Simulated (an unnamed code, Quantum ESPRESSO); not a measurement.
**PdCu3: changing the pressure**

The cell as given:

```yaml
crystal:
  lattice:
    - [3.69000, 0.00000, 0.00000]
    - [0.00000, 3.69000, 0.00000]
    - [0.00000, 0.00000, 3.69000]
  atoms:
    - { symbol: Pd, position: [0.00000, 0.00000, 0.00000] }
    - { symbol: Cu, position: [0.50000, 0.50000, 0.00000] }
    - { symbol: Cu, position: [0.50000, 0.00000, 0.50000] }
    - { symbol: Cu, position: [0.00000, 0.50000, 0.50000] }
```

Kept alike: task relaxation of cell and atoms; functional PBEsol; k mesh 7 × 7 × 7; occupations fermi-dirac, width 0.05 eV; no spin polarisation. Program: unnamed code, all-electron LAPW, scalar-relativistic. The mesh is that of the run's cell of 4 atoms. No spin-orbit coupling.

| pressure, P (GPa) | volume (Å³/atom) |
| --- | --- |
| 0 | 12.212 |
| 5 | 11.894 |
| 10 | 11.619 |
| 20 | 11.162 |
| 30 | 10.791 |

The relaxations keep at least the cell's symmetry (Pm-3m). For a metal such a mesh leaves the last digits unconverged. The runs follow the start's structure, whether or not it is the stable one at these pressures. P is the pressure aimed at, which the runs meet within some hundredths to tenths of a GPa.

The volume falls from 12.212 to 10.791 Å³/atom between 0 and 30 GPa. The volume falls ever more slowly, since the solid stiffens under load. At the pressures aimed at, which the runs meet within some tenths of a GPa, the step from 0 to 5 GPa gives a mean bulk modulus near 190 GPa, the last step 296 GPa. A twin series (Quantum ESPRESSO, GBRV 1.5 PBEsol) moves it by -1.4312 between 0 and 30, against -1.4210 Å³/atom here.

Compression stiffens PdCu3 steadily: every successive interval gives a smaller volume loss per unit pressure. In this structure all atoms sit on sites fixed by symmetry, so the lattice can't yield by internal rearrangement, and Pd–Cu and Cu–Cu nearest-neighbour contacts shorten in the same proportion. The resistance probably comes from overlap of the filled Cu 3d and nearly filled Pd 4d shells, together with the rising kinetic energy of the confined sp electrons. Both grow faster than the cohesive attraction as the atoms approach. Because the two kinds of contact have equal length throughout, the volumes alone can't show whether the larger Pd atoms carry more of the load.

The mean modulus near 190 GPa belongs to a finite interval, so the zero-pressure value should lie somewhat below it. The close match with the twin series suggests that the compression depends little on the treatment of the core and the basis, but since both use the same functional, it doesn't test the error of PBEsol itself.

Wall times with 4 atoms in the input: PBEsol cell relaxation in the unnamed code (5 runs), 31 to 35 s each on 2 threads. They ran on Arm Neoverse V2. The times give a sense of scale. The hosts were shared, so the times are rough. The unnamed code was a development build. Quantum ESPRESSO was version 7.5.
